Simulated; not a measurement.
## Deforming RbLuS$_{2}$

```
CELL_PARAMETERS angstrom
1.99550 1.15210 7.61267
-1.99550 1.15210 7.61267
0.00000 -2.30420 7.61267
ATOMIC_POSITIONS crystal
Rb 0.00000 0.00000 0.00000
Lu 0.50000 0.50000 0.50000
S 0.23030 0.23030 0.23030
S 0.76970 0.76970 0.76970
```

Atoms are numbered in the order listed.

The conventional cell has a = 3.991 Å, b = 3.991 Å, c = 22.838 Å, α = 90.00°, β = 90.00°, γ = 120.00°. Rb (atom 1) is surrounded by 6 S at 3.29 Å. Lu (atom 2) has 6 S at 2.72 Å as nearest neighbours. Around S (atom 3) lie 3 Lu at 2.72 Å.

Structure: COD 4030790, as refined from experiment and not relaxed.

No spin–orbit coupling, which matters for the heavy atoms here.

Computed with an electronic-structure code, DFT, PBEsol, all-electron LAPW, scalar-relativistic.

The runs use a Γ-centred 9×9×9 k mesh, Fermi–Dirac smearing of 0.01 eV, basis error target 1 meV/atom, no spin polarisation.

The unchanged cell is at -2.07 GPa.

x, y and z are the Cartesian axes of the cell as listed; fractional coordinates follow a strain, and an engineering shear is twice the off-diagonal strain component.

With equal xy, yz and zx engineering shear strains of -2 %: energy change +5 meV/atom; stress change (xx, yy, zz, yz, xz, xy) 0.36, -0.14, 0.13, 0.85, 1.10, 0.93 GPa, compression positive; change of the force on S3 (0.120, 0.099, 0.011) eV/Å; gap on the k mesh 2.21 → 2.15 eV.

With equal xy, yz and zx engineering shear strains of -1 %: energy change +1 meV/atom; stress change (xx, yy, zz, yz, xz, xy) 0.15, -0.09, 0.03, 0.41, 0.53, 0.45 GPa, compression positive; change of the force on S3 (0.057, 0.048, 0.003) eV/Å; gap on the k mesh 2.21 → 2.18 eV.

With this change (equal xy, yz and zx engineering shear strains of +1 %), what becomes of the energy and stress and forces and gap?

Energy change +1 meV/atom; stress change (xx, yy, zz, yz, xz, xy) -0.08, 0.13, 0.03, -0.40, -0.50, -0.43 GPa, compression positive; change of the force on S3 (-0.054, -0.045, 0.003) eV/Å; gap on the k mesh 2.21 → 2.19 eV.

With this change (equal xy, yz and zx engineering shear strains of +2 %), what becomes of the energy and stress and forces and gap?

Energy change +4 meV/atom; stress change (xx, yy, zz, yz, xz, xy) -0.09, 0.31, 0.12, -0.78, -0.97, -0.83 GPa, compression positive; change of the force on S3 (-0.104, -0.087, 0.011) eV/Å; gap on the k mesh 2.21 → 2.17 eV.

Run times: 5 timed runs behind this (inputs of 4 atoms) took 2.1 to 7.1 min of wall time each (median 6.8 min), on one thread of Arm Neoverse V2. Launch command: `dft run input.yaml --threads 1 --pin off --max-ram 4096MiB --backend cpu --events-out ev --progress --plain --runs-dir out`. The hosts were shared with other jobs. The program was a development build.
